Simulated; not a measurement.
**One structure, 3 elements: GeSe, SnSe, PbSe**

Plane-wave DFT with scalar-relativistic PAW potentials, cutoff 420 eV, Γ-centred meshes chosen by cell and gap, Gaussian smearing with energies taken to zero width. Every cell was relaxed (cell and atoms) in a run of its own, within the symmetry of its start. Functional: LDA.

All members share space group Fm-3m and the same sites; only the element on one set of sites changes (Ge, Sn, Pb). Members needn't be the stable form of their composition. Energies over the elements, where given, are against the elements' standard states in the same functional (H₂, N₂, O₂ and halogens uncorrected, Hg as a solid). The first member:

Space group Fm-3m (No. 225). a = 5.517 Å, b = 5.517 Å, c = 5.517 Å, α = 90.00°, β = 90.00°, γ = 90.00°
```json
{"atom": "Ge", "site": "4a", "symmetry": "m-3m", "x": "0.0000", "y": "0.0000", "z": "0.0000"}
{"atom": "Se", "site": "4b", "symmetry": "m-3m", "x": "0.5000", "y": "0.0000", "z": "0.0000"}
```

**Question.** How do size, gap and binding change down the group?

**Answer.**
| compound | V (Å³/atom) | a (Å) | gap on mesh (eV) | energy over elements (eV/atom) |
| --- | --- | --- | --- | --- |
| GeSe | 20.99 | 5.517 | 0.34 | -0.238 |
| SnSe | 25.58 | 5.893 | 0.78 | -0.433 |
| PbSe | 27.58 | 6.043 | 0.05 | -0.522 |

Over the series the volume grows at each step down the group; the gap has no steady trend; binding against the elements strengthens.

Spin-orbit coupling is left out, which matters for the bands of heavy elements. For Tl, Pb and Bi spin-orbit coupling shifts energies too.

Timing: 7 timed runs behind this took 0.92 to 69 s of wall time each (median 11 s), on 1 to 4 threads of various Arm Neoverse and Intel Xeon processors (where recorded). Some hosts were shared with other jobs. The program was a development build.
